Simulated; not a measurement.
## GaP: input, output and frames of a trajectory

The calculation used DFT PBE, scalar-relativistic, plane waves, PAW. The runs took a 420 eV cutoff, a shifted (0.5, 0.5, 0.5 steps) 2×2×2 mesh and Fermi–Dirac smearing (0.078 eV). The mesh is coarse. No spin polarisation.

16 atoms, starting at 1.02 times the perfect crystal's volume (space group F-43m); Langevin thermostat at 900 K (friction 0.02 fs⁻¹), fixed cell; 226 steps of 3 fs. The run is short and not equilibrated.

Self-consistency was reached.

The run took 20 min on 4 threads of Intel(R) Xeon(R) Processor @ 2.70GHz, on a shared host, peak memory 0.97 GiB.

Command:
```bash
dft run input.yaml --threads 4 --pin off --max-ram 9216MiB --backend cpu --events-out ev --progress --plain --runs-dir out
```

Input:
```yaml
crystal:
  lattice:
    - [-5.5415321278, 0.0, 5.5415321278]
    - [-5.5415321278, -5.5415321278, 0.0]
    - [0.0, -5.5415321278, 5.5415321278]
  atoms:
    - { symbol: Ga, position: [0.0097227684, 0.486256104, 0.4779397889] }
    - { symbol: Ga, position: [0.0335293459, -0.0436481367, 0.5011484762] }
    - { symbol: Ga, position: [0.0149685124, 0.4964458048, -0.016761858] }
    - { symbol: Ga, position: [-0.0083943799, -0.0011993117, -0.0045812768] }
    - { symbol: Ga, position: [0.5425628012, 0.4671097378, 0.45158008] }
    - { symbol: Ga, position: [0.526116247, -0.0084630375, 0.5036827327] }
    - { symbol: Ga, position: [0.5179289812, 0.4819949398, -0.046897154] }
    - { symbol: Ga, position: [0.48327522, -0.00240451, -0.0043724376] }
    - { symbol: P, position: [0.3934982027, 0.3621169905, 0.3302534292] }
    - { symbol: P, position: [0.4260689202, 0.8467786897, 0.3600976258] }
    - { symbol: P, position: [0.3818277087, 0.3672200739, 0.8379037504] }
    - { symbol: P, position: [0.3821205818, 0.8627769299, 0.8739627851] }
    - { symbol: P, position: [0.9226975213, 0.3258762735, 0.3691877531] }
    - { symbol: P, position: [0.8890573439, 0.8678376623, 0.3769765439] }
    - { symbol: P, position: [0.8844765566, 0.3723303723, 0.8487679745] }
    - { symbol: P, position: [0.8606681957, 0.8691737925, 0.8921066991] }
basis:
  ecutwfc: 420
kpoints:
  mp_grid: { grid: [2, 2, 2], shift: [0.5, 0.5, 0.5] }
hamiltonian:
  xc: pbe
scf:
  occupations: { method: fermi_dirac, width: 0.0776 }
  lower_state_search: "off"
  convergence: { dr2_threshold: 1.0e-07 }
output:
  forces: true
  stress: true
md:
  timestep: 3.0
  n_steps: 226
  ensemble: nvt_langevin
  temperature: 900.0
  initial_velocities: maxwell_boltzmann
  seed: 8871
  friction: 0.02
```

Output (its end):
```
...
md step   226: t =   678.00 fs T =   958.1 K  F+E_penalty+E_count = -36315.19703222 eV  E_kin = 1.981488 eV  P_inst = -0.2753 GPa (7 SCF iters)
SCF converged after 7 iterations
Free energy (F): -36315.197032 eV
Harris-Foulkes:  -36315.197032 eV  (|F-HF|=6.28e-9)
Internal energy: -36315.196972 eV  (E = F + TS)
E sigma→0 (E₀):  -36315.197002 eV
Entropy (-TS):   -0.000061 eV (-0.004 meV/atom)
Fermi energy:    7.238861 eV
--- Per-component energies (eV) ---
  E_band       = -541.229428
  E_kinetic    = 1478.328770
  E_local      = -17898.435782  (includes V_loc(G=0)·N_el)
  E_nonlocal   = 3670.194631
  E_hartree    = 8253.663238
  E_xc         = -1040.004898
  E_vxc        = -943.898193  (∫ρ·V_xc dr)
  E_paw        = -20468.228408  (= ΣΔE_a)
  E_vpaw       = -3354.747372  (= ΣTr[D̂ρ^β])
  E_aug_tail   = -0.000914  (compensation charges beyond the density's cutoff)
  E_ewald      = -10310.713608
  E_smearing   = -0.000061  (= −TS)
  E_closure    = -0.000000  (closes the sum)
  Σ components = -36315.197032   (vs F -36315.197032, Δ=0.00e0)
--- Forces (eV/Å), atoms counted from 1 ---
  atom   1  Ga    -0.68993833     0.97806723    -0.71619389
  atom   2  Ga    -0.26166125     0.68307679     0.28662128
  atom   3  Ga     0.05569293     0.54875305     0.94334391
  atom   4  Ga    -0.72630338    -0.07263091    -0.08221823
  atom   5  Ga    -0.89170749    -0.28279455     0.26534147
  atom   6  Ga     0.27021803    -1.50144871    -0.15758022
  atom   7  Ga     0.53245337     0.17499712    -1.58976554
  atom   8  Ga    -0.48693797    -0.53556833    -1.77249441
  atom   9  P      1.08911273     0.16579663    -0.56464587
  atom  10  P      1.51482554    -0.19529131     0.09452902
  atom  11  P      0.51150493     0.35490671     1.14246523
  atom  12  P     -0.42431865    -0.21648048     0.88373452
  atom  13  P     -0.53060775    -1.19247882    -0.62505768
  atom  14  P     -0.50692379     1.25446403     0.90940491
  atom  15  P      0.54417968    -0.43628176     0.67670587
  atom  16  P      0.00042032     0.27291565     0.30581973
  max |Σ_I F_I| component: 1.01e-5 eV/Å
--- Stress (GPa, compression-positive) ---
       -0.903747      -1.309627       0.568047
       -1.309627      -0.993638      -0.098121
        0.568047      -0.098121      -0.794079
  P = ⅓ Tr σ = -0.8972 GPa (-8.972 kbar)
--- MD trajectory: 226 steps, t = 0.0 → 678.0 fs ---
  final state: T = 958.1 K   F+E_penalty+E_count = -36315.19703222 eV   E_kin = 1.981488 eV
```

Frames along the run (Å, eV/Å; dE is the potential energy from the first frame):

```xyz
16
Lattice="-5.542 0.000 5.542 -5.542 -5.542 0.000 0.000 -5.542 5.542" Properties=species:S:1:pos:R:3:forces:R:3 pbc="T T T" time_fs=0.00 dE_eV=0.0000 T_K=844
Ga   -2.748   -5.343    2.702   -0.718   -0.301    0.474
Ga    0.056   -2.535    2.963   -0.494   -0.372    1.188
Ga   -2.834   -2.658   -0.010    0.675   -0.159   -0.114
Ga    0.053    0.032   -0.072   -0.456    0.035    0.552
Ga   -5.595   -5.091    5.509   -0.106   -0.434    0.051
Ga   -2.869   -2.744    5.707    0.493    0.111   -0.884
Ga   -5.541   -2.411    2.610   -0.123   -0.689    0.196
Ga   -2.665    0.038    2.654   -0.444   -0.184    0.761
P    -4.187   -3.837    4.011    0.101   -0.432    0.446
P    -7.054   -6.688    4.357    0.860   -0.624   -0.272
P    -4.151   -6.678    6.759   -0.263    0.346   -0.123
P    -6.899   -9.624    6.961    0.748    0.418   -0.764
P    -6.919   -3.852    7.159    0.089    0.131   -1.541
P    -9.736   -6.898    7.016    0.184    1.151   -0.233
P    -6.965   -6.767    9.605   -0.174   -0.161    0.593
P    -9.586   -9.760    9.713   -0.371    1.164   -0.330
16
Lattice="-5.542 0.000 5.542 -5.542 -5.542 0.000 0.000 -5.542 5.542" Properties=species:S:1:pos:R:3:forces:R:3 pbc="T T T" time_fs=57.00 dE_eV=0.7606 T_K=801
Ga   -2.717   -5.540    2.725   -0.666    1.331   -1.435
Ga    0.068   -2.497    3.107   -1.046   -0.026   -0.974
Ga   -2.831   -2.622   -0.016    0.610   -0.035    0.190
Ga   -0.093   -0.043   -0.066    1.401    0.950    1.129
Ga   -5.564   -5.274    5.512   -0.738    0.803   -0.319
Ga   -2.875   -2.898    5.695    1.207   -0.542   -1.089
Ga   -5.524   -2.374    2.569    0.836   -0.628    0.958
Ga   -2.820    0.165    2.717    1.165    0.318    1.097
P    -4.099   -4.042    3.983   -0.680    0.256    0.347
P    -7.078   -6.836    4.380    0.141    0.656   -0.409
P    -4.077   -6.594    6.763   -0.623   -0.363    0.213
P    -6.701   -9.582    7.006   -1.457   -0.653   -0.539
P    -6.921   -3.724    6.995    0.359   -1.703    0.296
P    -9.730   -7.068    6.887   -0.521    1.878    1.058
P    -6.970   -6.767    9.662   -0.001   -1.259   -0.365
P    -9.712   -9.565    9.784    0.013   -0.983   -0.159
16
Lattice="-5.542 0.000 5.542 -5.542 -5.542 0.000 0.000 -5.542 5.542" Properties=species:S:1:pos:R:3:forces:R:3 pbc="T T T" time_fs=114.00 dE_eV=0.5062 T_K=870
Ga   -2.489   -5.373    2.683   -1.731   -1.862    1.684
Ga   -0.192   -2.557    2.937    0.948    0.018    0.137
Ga   -2.866   -2.632    0.112    0.471    0.283   -0.413
Ga    0.014    0.121    0.039   -0.008   -1.056   -0.360
Ga   -5.585   -5.270    5.370    0.849   -0.362    1.430
Ga   -2.899   -2.819    5.728   -0.508    1.360    0.011
Ga   -5.399   -2.694    2.637   -0.591    0.206    0.348
Ga   -2.625    0.175    2.967   -1.726    0.374   -1.093
P    -4.098   -4.068    4.106    0.697    0.277   -0.537
P    -7.054   -6.680    4.369    0.070   -2.107    0.348
P    -4.166   -6.636    6.984    0.427   -0.177   -0.492
P    -6.956   -9.687    6.930    0.597    0.626    0.404
P    -6.831   -4.045    6.997    0.159    1.873   -1.502
P    -9.787   -6.740    7.152    0.618   -0.477   -0.726
P    -6.814   -6.926    9.642   -0.401    0.248    0.610
P    -9.753   -9.592    9.753    0.129    0.772    0.153
16
Lattice="-5.542 0.000 5.542 -5.542 -5.542 0.000 0.000 -5.542 5.542" Properties=species:S:1:pos:R:3:forces:R:3 pbc="T T T" time_fs=168.00 dE_eV=1.0984 T_K=813
Ga   -2.436   -5.418    2.788    0.171    0.453   -1.359
Ga   -0.070   -2.558    2.895   -1.219    0.510   -0.775
Ga   -2.941   -2.258    0.093    0.398   -2.123   -0.032
Ga    0.114    0.095   -0.031   -0.562    0.798    0.388
Ga   -5.289   -5.326    5.434   -1.082    0.005    0.306
Ga   -3.020   -2.563    5.820    2.810   -1.476   -1.060
Ga   -5.377   -2.786    2.971   -1.492    0.193   -0.905
Ga   -2.850    0.178    2.900    1.202    0.540    0.200
P    -3.802   -3.961    4.082   -0.217   -0.757    1.138
P    -7.038   -6.757    4.426    0.459    0.166   -0.837
P    -4.243   -6.753    7.149   -0.307    0.987   -0.209
P    -6.816   -9.561    7.016   -0.840   -0.297    0.036
P    -6.802   -3.817    6.667   -0.268   -0.389    1.327
P    -9.683   -6.737    7.044   -0.972    1.441    1.555
P    -6.902   -6.913    9.809    1.146    0.827   -0.612
P    -9.767   -9.359    9.712    0.774   -0.879    0.838
16
Lattice="-5.542 0.000 5.542 -5.542 -5.542 0.000 0.000 -5.542 5.542" Properties=species:S:1:pos:R:3:forces:R:3 pbc="T T T" time_fs=225.00 dE_eV=1.0238 T_K=1054
Ga   -2.369   -5.363    2.466   -0.730    0.041    0.742
Ga   -0.072   -2.592    2.747    1.072   -0.696    0.129
Ga   -2.847   -2.440   -0.058   -0.260   -0.155    0.990
Ga    0.133    0.009   -0.034   -1.708    1.092    0.059
Ga   -5.266   -5.345    5.297   -0.711   -0.552    0.759
Ga   -2.641   -2.519    5.691   -0.583    0.196    0.098
Ga   -5.403   -2.810    2.996   -0.702   -0.454   -0.397
Ga   -2.792    0.199    2.858   -0.630   -0.796   -0.344
P    -3.639   -4.074    4.135   -1.250    0.456   -0.090
P    -6.936   -6.828    4.085    0.394    1.021    0.915
P    -4.354   -6.835    7.120    1.248    0.917   -1.262
P    -7.036   -9.606    7.003    1.827    0.066    0.120
P    -6.790   -3.870    6.691    0.594    0.071   -0.682
P    -9.737   -6.569    7.060    1.207   -1.785    0.182
P    -6.902   -6.748    9.652    0.716   -0.636   -0.024
P    -9.656   -9.610    9.859   -0.484    1.214   -1.195
16
Lattice="-5.542 0.000 5.542 -5.542 -5.542 0.000 0.000 -5.542 5.542" Properties=species:S:1:pos:R:3:forces:R:3 pbc="T T T" time_fs=282.00 dE_eV=1.2528 T_K=845
Ga   -2.561   -5.480    2.417    0.678    0.650    1.660
Ga   -0.013   -2.631    2.686   -0.181    1.462    0.276
Ga   -2.961   -2.541   -0.070    2.013    0.491    0.232
Ga   -0.042    0.167   -0.063    1.084    0.071    0.143
Ga   -5.574   -5.276    5.360    0.957   -1.042   -0.512
Ga   -2.678   -2.482    5.523    0.446   -1.255   -0.618
Ga   -5.520   -2.820    2.973    1.380   -0.404   -2.202
Ga   -2.948    0.228    2.598    0.919    0.804    0.710
P    -3.977   -4.049    4.093    1.083   -0.631   -0.078
P    -7.078   -6.617    3.977    1.078   -0.660    0.357
P    -4.142   -6.669    6.855   -1.996   -1.115   -0.426
P    -6.856   -9.597    6.958   -0.447    0.814   -0.467
P    -6.717   -3.886    6.717   -2.211   -0.088    0.294
P    -9.597   -6.812    6.858   -1.213    0.549    0.002
P    -6.635   -6.957    9.705   -3.096    1.912    0.380
P    -9.721   -9.378    9.603   -0.495   -1.559    0.249
16
Lattice="-5.542 0.000 5.542 -5.542 -5.542 0.000 0.000 -5.542 5.542" Properties=species:S:1:pos:R:3:forces:R:3 pbc="T T T" time_fs=339.00 dE_eV=1.5258 T_K=1088
Ga   -2.604   -5.469    2.645   -1.586    0.878   -1.670
Ga   -0.152   -2.515    2.806    0.688   -0.318   -1.110
Ga   -2.732   -2.722   -0.115   -0.879    0.622   -0.819
Ga    0.027    0.326    0.115   -2.485   -0.370   -0.151
Ga   -5.453   -5.413    5.259    0.470    0.755    2.505
Ga   -2.802   -2.645    5.284    0.799    1.906    2.050
Ga   -5.452   -2.840    2.794   -1.606    1.340   -0.548
Ga   -3.083    0.100    2.673    0.649   -0.296   -0.420
P    -3.978   -4.067    4.087   -0.786   -0.794   -1.135
P    -6.881   -6.596    4.094   -2.597   -0.922   -0.884
P    -4.277   -6.990    6.760    0.186    0.628    0.318
P    -7.158   -9.515    6.923    0.632   -0.063    0.257
P    -6.944   -3.930    6.843    1.003   -0.784   -0.168
P    -9.855   -6.637    6.849    1.623   -1.759    0.709
P    -7.051   -6.638    9.627    2.337   -2.327    1.673
P    -9.970   -9.649    9.627    1.551    1.505   -0.609
16
Lattice="-5.542 0.000 5.542 -5.542 -5.542 0.000 0.000 -5.542 5.542" Properties=species:S:1:pos:R:3:forces:R:3 pbc="T T T" time_fs=396.00 dE_eV=0.6177 T_K=712
Ga   -2.624   -5.529    2.684   -0.928    1.103   -0.385
Ga   -0.218   -2.541    2.699    0.048   -0.472   -0.038
Ga   -2.745   -2.898   -0.287   -0.062    0.378    0.809
Ga   -0.141    0.098    0.058    1.166    1.224   -0.208
Ga   -5.344   -5.442    5.443    0.028   -0.101   -0.367
Ga   -2.905   -2.560    5.600    1.026   -0.842   -0.772
Ga   -5.625   -2.569    2.736    0.416   -0.507    0.274
Ga   -3.079   -0.084    2.808    1.427    0.787   -1.200
P    -4.052   -3.957    4.010   -0.260   -0.464    0.217
P    -7.093   -6.660    4.168    0.996   -0.947    0.272
P    -4.108   -7.022    6.853   -0.253    0.228   -1.036
P    -6.880   -9.492    6.866   -1.763   -0.186    0.704
P    -6.859   -4.162    6.705   -0.155    0.579    0.859
P    -9.793   -6.769    6.880   -0.006    0.071    1.018
P    -6.936   -6.730    9.770   -0.376   -1.434   -0.883
P    -9.810   -9.637    9.494   -1.304    0.582    0.736
16
Lattice="-5.542 0.000 5.542 -5.542 -5.542 0.000 0.000 -5.542 5.542" Properties=species:S:1:pos:R:3:forces:R:3 pbc="T T T" time_fs=453.00 dE_eV=0.5870 T_K=907
Ga   -2.793   -5.504    2.621    0.790    0.111    0.322
Ga   -0.091   -2.608    2.749    0.759   -0.125    0.197
Ga   -2.644   -2.947   -0.103   -1.553   -0.632    0.672
Ga   -0.074    0.226   -0.008   -0.897   -1.356    0.483
Ga   -5.327   -5.405    5.335   -0.402   -0.530    0.723
Ga   -2.792   -2.698    5.695    0.351   -0.259   -1.459
Ga   -5.594   -2.577    2.791    0.247   -0.268   -0.148
Ga   -2.737   -0.058    2.556   -1.420   -1.061    2.043
P    -4.046   -4.037    3.973    0.015    0.770    0.557
P    -6.876   -6.851    4.176   -0.947    0.466    0.250
P    -4.101   -6.973    6.784   -0.252   -0.154   -0.224
P    -7.059   -9.649    7.085    1.705    1.269   -1.318
P    -6.722   -4.109    6.918   -0.842   -0.870   -0.809
P    -9.722   -6.843    6.875   -1.000    0.443   -0.114
P    -7.139   -6.977    9.719    1.448    1.813   -0.609
P    -9.921   -9.716    9.603    1.998    0.383   -0.565
16
Lattice="-5.542 0.000 5.542 -5.542 -5.542 0.000 0.000 -5.542 5.542" Properties=species:S:1:pos:R:3:forces:R:3 pbc="T T T" time_fs=510.00 dE_eV=0.6302 T_K=781
Ga   -2.691   -5.412    2.590   -0.291    0.191   -0.021
Ga    0.199   -2.657    2.821   -0.190    0.300   -0.067
Ga   -2.739   -2.847    0.201    0.000    0.267   -1.512
Ga   -0.123    0.053   -0.178    0.833    2.308    0.509
Ga   -5.324   -5.371    5.406   -0.229   -0.143    0.487
Ga   -2.813   -2.585    5.457    0.336   -0.253    1.833
Ga   -5.503   -2.367    2.906    0.532   -1.560   -1.102
Ga   -2.512   -0.094    2.735    0.076    1.459   -0.693
P    -3.953   -3.982    4.052   -1.158    0.111   -0.416
P    -6.850   -6.876    4.254    1.305    0.152   -0.455
P    -3.999   -6.834    6.895   -0.702    0.378    0.203
P    -6.815   -9.457    6.953   -0.278   -0.337   -0.382
P    -6.724   -4.033    6.946    0.514   -0.439   -0.147
P    -9.825   -6.643    6.829    0.892   -1.108    0.085
P    -7.049   -6.756    9.662   -0.681   -0.802    0.422
P    -9.392   -9.609    9.507   -0.958   -0.525    1.258
16
Lattice="-5.542 0.000 5.542 -5.542 -5.542 0.000 0.000 -5.542 5.542" Properties=species:S:1:pos:R:3:forces:R:3 pbc="T T T" time_fs=564.00 dE_eV=0.6910 T_K=1126
Ga   -2.620   -5.398    2.654   -0.440   -0.812    0.187
Ga    0.257   -2.596    2.901    0.874   -0.053   -0.751
Ga   -2.672   -2.723    0.243   -0.547    0.753    0.198
Ga    0.026    0.283   -0.171    0.110   -1.373    0.167
Ga   -5.414   -5.274    5.499    1.002    0.034    0.820
Ga   -2.603   -2.530    5.508    0.275   -0.315   -1.184
Ga   -5.498   -2.625    2.865    0.762    0.480    0.125
Ga   -2.288    0.044    2.613   -1.644    1.355   -0.227
P    -3.977   -3.989    4.100    0.225    0.027    0.038
P    -6.577   -6.684    4.069   -0.993   -0.449    1.240
P    -4.055   -6.714    7.076    0.128   -0.060   -0.495
P    -6.707   -9.352    6.819   -0.318   -1.146    0.253
P    -6.656   -3.921    7.063   -0.457   -0.840   -0.366
P    -9.610   -6.903    6.747   -0.539    1.952    0.973
P    -7.022   -6.976    9.753    0.683    1.657   -0.171
P    -9.515   -9.462    9.809    0.878   -1.209   -0.807
16
Lattice="-5.542 0.000 5.542 -5.542 -5.542 0.000 0.000 -5.542 5.542" Properties=species:S:1:pos:R:3:forces:R:3 pbc="T T T" time_fs=621.00 dE_eV=1.6101 T_K=776
Ga   -2.533   -5.313    2.696   -0.091   -1.128    1.234
Ga    0.361   -2.712    2.853   -0.812    0.326    0.165
Ga   -2.724   -2.573    0.247    1.858   -0.493   -1.975
Ga    0.339    0.180   -0.132   -0.714    0.162    0.624
Ga   -5.268   -5.395    5.719   -0.721    0.496   -1.257
Ga   -2.521   -2.509    5.454    0.182   -0.082    1.866
Ga   -5.197   -2.578    2.848   -1.219   -1.560    1.340
Ga   -2.578    0.182    2.638    1.833   -1.480    0.544
P    -3.742   -4.112    4.330   -1.202    0.771   -0.601
P    -6.617   -6.723    4.212    0.152   -0.271   -0.424
P    -3.980   -6.741    7.065   -0.214   -0.204   -0.303
P    -6.652   -9.684    7.074    1.174    2.176   -1.966
P    -6.751   -4.007    6.982    0.938    1.009   -0.196
P    -9.663   -6.606    7.103    1.325   -1.028   -1.296
P    -6.665   -6.713    9.712   -0.557   -0.659    0.021
P    -9.202   -9.660    9.593   -1.933    1.964    2.222
16
Lattice="-5.542 0.000 5.542 -5.542 -5.542 0.000 0.000 -5.542 5.542" Properties=species:S:1:pos:R:3:forces:R:3 pbc="T T T" time_fs=678.00 dE_eV=0.3231 T_K=958
Ga   -2.396   -5.443    2.915   -0.690    0.978   -0.716
Ga    0.304   -2.632    2.855   -0.262    0.683    0.287
Ga   -2.515   -2.717   -0.094    0.056    0.549    0.943
Ga    0.528    0.131    0.157   -0.726   -0.073   -0.082
Ga   -5.172   -5.363    5.715   -0.892   -0.283    0.265
Ga   -2.452   -2.460    5.476    0.270   -1.501   -0.158
Ga   -5.352   -2.633    3.059    0.532    0.175   -1.590
Ga   -2.338    0.281    2.770   -0.487   -0.536   -1.772
P    -3.941   -4.024    4.308    1.089    0.166   -0.565
P    -6.690   -6.633    4.178    1.515   -0.195    0.095
P    -3.910   -6.915    6.907    0.512    0.355    1.142
P    -6.486   -9.423    6.824   -0.424   -0.216    0.884
P    -6.626   -3.887    7.054   -0.531   -1.192   -0.625
P    -9.270   -6.926    7.009   -0.507    1.254    0.909
P    -6.640   -6.697    9.856    0.544   -0.436    0.677
P    -9.393   -9.640    9.639    0.000    0.273    0.306
```